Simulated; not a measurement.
**VRu: do energies and stresses tell the same story?**

The calculation used DFT PBE, scalar-relativistic, plane waves, PAW.

Settings: cutoff 420 eV, Γ-centred mesh 14×14×14 on the computed 2-atom cell, Gaussian smearing of 0.10 eV; no spin polarisation.

Relaxed cell: Pm-3m, a = 3.005 Å, b = 3.005 Å, c = 3.005 Å, α = 90.00°, β = 90.00°, γ = 90.00°, 2 atoms in the primitive cell. Whether it is the stable form of this composition wasn't checked.

Energies at zero smearing and pressures from the stress tensor, at volumes with shape and atoms relaxed:
```json
{"V (Å³/atom)": "11.935", "E − E(first) (meV/atom)": "0.00", "P (GPa)": "42.54"}
{"V (Å³/atom)": "12.342", "E − E(first) (meV/atom)": "-90.41", "P (GPa)": "29.15"}
{"V (Å³/atom)": "12.748", "E − E(first) (meV/atom)": "-149.46", "P (GPa)": "17.80"}
{"V (Å³/atom)": "13.155", "E − E(first) (meV/atom)": "-181.91", "P (GPa)": "8.18"}
{"V (Å³/atom)": "13.562", "E − E(first) (meV/atom)": "-191.80", "P (GPa)": "0.01"}
{"V (Å³/atom)": "13.969", "E − E(first) (meV/atom)": "-182.57", "P (GPa)": "-6.92"}
{"V (Å³/atom)": "14.376", "E − E(first) (meV/atom)": "-157.11", "P (GPa)": "-12.79"}
{"V (Å³/atom)": "14.918", "E − E(first) (meV/atom)": "-102.18", "P (GPa)": "-19.23"}
```

**Question.** Check P = −dE/dV between neighbouring volumes, and get the bulk modulus from the pressures alone.

**Answer.** With 1 eV/Å³ = 160.2 GPa:
```json
{"middle V (Å³/atom)": "12.138", "−ΔE/ΔV (GPa)": "35.603", "mean P (GPa)": "35.846"}
{"middle V (Å³/atom)": "12.545", "−ΔE/ΔV (GPa)": "23.252", "mean P (GPa)": "23.480"}
{"middle V (Å³/atom)": "12.952", "−ΔE/ΔV (GPa)": "12.778", "mean P (GPa)": "12.991"}
{"middle V (Å³/atom)": "13.359", "−ΔE/ΔV (GPa)": "3.895", "mean P (GPa)": "4.094"}
{"middle V (Å³/atom)": "13.766", "−ΔE/ΔV (GPa)": "-3.635", "mean P (GPa)": "-3.452"}
{"middle V (Å³/atom)": "14.172", "−ΔE/ΔV (GPa)": "-10.023", "mean P (GPa)": "-9.850"}
{"middle V (Å³/atom)": "14.647", "−ΔE/ΔV (GPa)": "-16.225", "mean P (GPa)": "-16.007"}
```

The two differ by 0.24 GPa at most. The mean of two end pressures misses the average over a step by about ΔV² P″/12, up to 0.18 GPa here; with that taken off 0.09 GPa remains. The stress is the derivative of the free energy, not of the energy at zero smearing, and with free energies 0.00 GPa remains. Around V = 13.562 Å³/atom, the two neighbours give B = −V ΔP/ΔV = 13.562 × 15.09 / 0.814 = 251.5 GPa, against B0 = 250.6 GPa from the Birch–Murnaghan fit of the energies.

A ferromagnetic start lost its moments in a first run, so spin was left out; other magnetic orders weren't tried.

Cost: 9 runs of about 2.9 core-minutes in all, on Arm Neoverse V2 (shared hosts).